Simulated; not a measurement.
Input and command of a plane-wave DFT calculation:

```yaml
crystal:
  lattice:
    - [-2.264305663, -3.9218924522, 0.0]
    - [-6.792916989, 3.9218924522, 0.0]
    - [0.0, 0.0, -8.0621077017]
  atoms:
    - { symbol: Li, position: [0.5, 0.5, 0.75] }
    - { symbol: Li, position: [0.0, 0.0, 0.75] }
    - { symbol: Li, position: [0.5, 0.5, 0.25] }
    - { symbol: Li, position: [0.0, 0.0, 0.25] }
    - { symbol: Li, position: [0.0, 0.6666666667, 0.403] }
    - { symbol: Li, position: [0.5, 0.1666666667, 0.403] }
    - { symbol: Li, position: [0.0, 0.3333333333, 0.903] }
    - { symbol: Li, position: [0.5, 0.8333333333, 0.903] }
    - { symbol: Li, position: [0.0, 0.6666666667, 0.097] }
    - { symbol: Li, position: [0.5, 0.1666666667, 0.097] }
    - { symbol: Li, position: [0.0, 0.3333333333, 0.597] }
    - { symbol: Li, position: [0.5, 0.8333333333, 0.597] }
    - { symbol: As, position: [0.0, 0.6666666667, 0.75] }
    - { symbol: As, position: [0.5, 0.1666666667, 0.75] }
    - { symbol: As, position: [0.0, 0.3333333333, 0.25] }
    - { symbol: As, position: [0.5, 0.8333333333, 0.25] }
basis:
  ecutwfc: 420
kpoints:
  mp_grid: { grid: [2, 2, 2], shift: [0.5, 0.5, 0.5] }
hamiltonian:
  xc: pbe
scf:
  occupations: { method: fermi_dirac, width: 0.2241 }
  lower_state_search: "off"
  convergence: { dr2_threshold: 1.0e-07 }
output:
  forces: true
  stress: true
md:
  timestep: 3.0
  n_steps: 49
  ensemble: nve
  temperature: 2600.0
  initial_velocities: maxwell_boltzmann
  seed: 69389
```

```bash
dft run input.yaml --threads 4 --pin off --max-ram 5120MiB --backend cpu --events-out ev --progress --plain --runs-dir out
```

Processor: AMD EPYC 7R43 64-Core Processor (Zen 3), 4 threads, on a host shared with other jobs.

Problem. How long does it run, and how much memory does it take?

Solution. About 100 s on 4 threads of AMD EPYC 7R43 64-Core Processor (Zen 3), with other jobs on the host, peak memory 0.75 GiB. It solves 68 bands at 4 k points (the mesh reduced by the symmetry that the task leaves, which can be less than the crystal's) with about 5607 plane waves, in 235 SCF iterations.
